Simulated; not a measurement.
YB12: a run for the field gradients

```yaml
crystal:
  lattice:
    - [0.0, 3.75, 3.75]
    - [3.75, 0.0, 3.75]
    - [3.75, 3.75, 0.0]
  atoms:
    - { symbol: "Y", position: [0.0, 0.0, 0.0] }
    - { symbol: B, position: [0.8412, 0.5, 0.5] }
    - { symbol: B, position: [0.8412, 0.5, 0.1588] }
    - { symbol: B, position: [0.5, 0.8412, 0.1588] }
    - { symbol: B, position: [0.5, 0.8412, 0.5] }
    - { symbol: B, position: [0.1588, 0.5, 0.5] }
    - { symbol: B, position: [0.5, 0.1588, 0.5] }
    - { symbol: B, position: [0.5, 0.1588, 0.8412] }
    - { symbol: B, position: [0.1588, 0.5, 0.8412] }
    - { symbol: B, position: [0.1588, 0.8412, 0.5] }
    - { symbol: B, position: [0.5, 0.5, 0.8412] }
    - { symbol: B, position: [0.5, 0.5, 0.1588] }
    - { symbol: B, position: [0.8412, 0.1588, 0.5] }
kpoints:
  mp_grid: { grid: [8, 8, 8] }
scf:
  occupations: { method: fermi_dirac, width: 0.05 }
hamiltonian:
  xc: pbe
  pseudopotentials: { kind: nc }
output:
  forces: true
  stress: true
  populations: true
  efg: { quadrupole_moments_barn: { B: 0.04059 }, contact_densities: true }
```

```sh
dft run input.yaml --threads 1 --pin off --max-ram 2560MiB --backend cpu --events-out ev --progress --plain --runs-dir out
```

Question: What happens when this input is run?

Answer: The program refused the input. The program says:

```
Error: output.efg without hamiltonian.pseudopotentials.kind: paw|paw_fr|all_electron or hamiltonian.pseudopotentials.kind: all_electron — the all-electron EFG reconstruction needs the PAW one-centre densities; drop the efg request, or set kind: paw (paw_fr under spin-orbit coupling) (under a functional that reads the kinetic-energy density, kind: paw is refused in some combinations and carries risks of its own in the rest: see hamiltonian.xc for the refusals and hamiltonian.pseudopotentials.kind for the risks, both in the input reference; kind: paw is refused beside gw.static_remainder)
```

Against a sound input the change was `hamiltonian.pseudopotentials`: {kind: paw} → {kind: nc}.

With the sound settings the run converges and gives V_zz (10²¹ V/m²) B -1.20 (η 0.93), and under 0.004 at the other sites. The largest force is 0.8 eV/Å, so the atoms aren't at the calculated equilibrium and relaxing them would move these values. With no gap above 0.1 eV, as in a metal, the gradients can converge slowly in k.
